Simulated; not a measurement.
# GaP: a tetragonal deformation path

The task here is to estimate one member of a computed series from the others.

Program: an electronic-structure code. Level of theory: DFT r2SCAN, scalar-relativistic, plane waves, PAW. These are calculated values, not measurements.

**The system as given**

It takes space group F-43m (No. 216, cubic). Conventional cell: a = 5.451 Å, b = 5.451 Å, c = 5.451 Å, α = 90.00°, β = 90.00°, γ = 90.00°. Ga (site symmetry -43m) is surrounded by 4 P at 2.36 Å. P (site symmetry -43m) is surrounded by 4 Ga at 2.36 Å.

Structure file:

```
CELL_PARAMETERS angstrom
0.00000 2.72525 2.72525
2.72525 0.00000 2.72525
2.72525 2.72525 0.00000
ATOMIC_POSITIONS crystal
Ga 0.00000 0.00000 0.00000
P 0.75000 0.75000 0.75000
```

Source of the structure: the Crystallography Open Database.

The first run:

input.yaml reads:

```yaml
crystal:
  lattice:
    - [0.0, 2.72525, 2.72525]
    - [2.72525, 0.0, 2.72525]
    - [2.72525, 2.72525, 0.0]
  atoms:
    - { symbol: Ga, position: [0.0, 0.0, 0.0] }
    - { symbol: P, position: [0.75, 0.75, 0.75] }
basis:
  ecutwfc: 500
kpoints:
  mp_grid: { grid: [6, 6, 6] }
hamiltonian:
  xc: r2scan
scf:
  occupations: { method: gaussian, width: 0.1 }
output:
  forces: true
  stress: true
  eigenvalues: true
```

Steps of the session up to this table: Probe: one point at the start; The undisturbed cell; ρ = 0.707; At ρ = 1.414; ρ = 0.850; At ρ = 1.200; ρ = 0.780; Point ρ = 1.300; ρ = 0.920.

One of the session's tables, all rows but one given; the rest of the session is left out.

| ρ | ΔE (meV/atom) | pressure (GPa) | gap on the mesh (eV) |
| --- | --- | --- | --- |
| 0.707 | 266.3 | -3.0 | 0.00 |
| 0.780 | 155.5 | -1.5 | 0.00 |
| 0.850 | 74.3 | -0.6 | 0.37 |
| 0.920 | 21.6 | -0.1 | 1.05 |
| 1.000 | 0.0 | 0.0 | 1.86 |
| 1.200 | ? | ? | ? |
| 1.300 | 309.3 | -0.6 | 0.00 |
| 1.414 | 552.2 | -0.7 | 0.00 |

Estimate the missing values for ρ = 1.200.

Worked estimate for «ΔE (meV/atom)». A straight line through the neighbours (1.000, 0.0) and (1.300, 309.3) gives 0.0 + (309.3 − 0.0) × (1.200 − 1.000) / (1.300 − 1.000) = 206.2; a parabola fitted to 4 rows on both sides gives 146.3.

**Answer.** ΔE (meV/atom): 139.4; pressure (GPa): -0.4; gap on the mesh (eV): 0.83. In «ΔE (meV/atom)» the line misses by +66.8 and the parabola by +6.9.

Where the gap reads zero, the mesh chosen for the insulator is on the coarse side.

Time and hardware: 9 of the runs behind this (r2SCAN single point; inputs of 2 atoms) took 2.8 to 20 s of wall time each (median 19 s), on one thread of AMD EPYC (Zen 3) or Arm Neoverse V1. Launch command: `dft run input.yaml --threads 1 --pin off --max-ram 2560MiB --backend cpu --events-out ev --progress --plain --runs-dir out`. The hosts were shared with other jobs. The program was a development build.
